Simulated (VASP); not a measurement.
Input of a VASP 6.6.1 run:

Contents of INCAR:

```
  ALGO = Fast
  EDIFF = 1E-6
  ENCUT = 520
  GGA = PS
  ISIF = 2
  ISMEAR = 0
  LASPH = True
  LCHARG = True
  LELF = True
  LREAL = False
  LVHAR = True
  LWAVE = False
  NBANDS = 27
  NELM = 80
  PREC = Accurate
  SIGMA = 0.1
```

Contents of KPOINTS:

```
k-points
0
Gamma
  6 6 6
```

The input POSCAR:

```
Mg2Ge
1.0
    0.0000000000      4.0270320000      4.0270320000
    4.0270320000      0.0000000000      4.0270320000
    4.0270320000      4.0270320000      0.0000000000
Ge Mg
2 4
Direct
    0.7500000000      0.7500000000      0.7500000000
    0.5000000000      0.5000000000      0.5000000000
    0.1250000000      0.1250000000      0.6250000000
    0.1250000000      0.6250000000      0.1250000000
    0.6250000000      0.1250000000      0.1250000000
    0.1250000000      0.1250000000      0.1250000000
```

Potentials or basis: VASP PAW PBE potentials, release 64 (Ge_d, Mg).

The run is started by

```bash
$ cat potpaw_PBE.64/Ge_d/POTCAR potpaw_PBE.64/Mg/POTCAR > POTCAR
$ mpirun -np 1 vasp_std > vasp.out
```

Problem. What does it give for the band gap on the k mesh?

Solution. None (metal or under the smearing width).

Problem. Predict the pressure.

Solution. -1.4 GPa.

Caveat: the PAW data sets were made with another functional, which shifts forces and pressure a little.

Time and hardware: the PBEsol single point behind this (6 atoms in its input) took 37 s (wall time) on one MPI rank of Intel Xeon 6975P-C (Granite Rapids). The host was shared with other jobs.
